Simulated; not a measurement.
**Structures of CrO₂: which is lowest?**

Plane-wave DFT with scalar-relativistic PAW potentials, cutoff 500 eV, Γ-centred meshes chosen by cell and gap, Gaussian smearing with energies taken to zero width. Every cell was relaxed (cell and atoms) in a run of its own, within the symmetry of its start. Functional: r2SCAN.

Relaxed structures (starts from databases or built by putting these elements on another compound's sites):
A. P-6m2, 9 atoms in the computed cell, a = 2.600 Å, c = 22.807 Å; sites (symmetry × multiplicity) Cr -6m2 × 1 + 3m. × 2, O 3m. × 2 + 3m. × 2 + 3m. × 2; start: built
B. P-6m2, 3 atoms in the computed cell, a = 2.599 Å, c = 13.726 Å; sites (symmetry × multiplicity) Cr -6m2 × 1, O 3m. × 2; start: built

**Question.** Rank them by energy. Could pressure change the order?

**Answer.**
| structure | group | E − E(lowest) (meV/atom) | V (Å³/atom) | gap on mesh (eV) |
| --- | --- | --- | --- | --- |
| A | P-6m2 | 0.0 | 14.83 | 0.24 |
| B | P-6m2 | 5.6 | 26.77 | 0.43 |

A is lowest, 6 meV/atom under B. The lowest is also the densest of these, so pressure wouldn't bring one of the others in at first order. Other structures may lie lower than all of these, and vibrations aren't counted.

An odd mesh misses points on the zone edge, so a gap read on it can be too wide. Each cell of CrO2 holds layers, and where no dispersion correction was added their binding is poorly described.

Time and hardware: of two timed runs behind this (r2SCAN cell relaxation; inputs of 3 to 9 atoms), the shorter needed 3.9 min of wall time and the longer 6.2 min, on 1 to 2 threads of Intel Xeon at 2.5 GHz (Skylake/Cascade Lake), where recorded. Some hosts were shared, so the times are rough. The program was a development build.
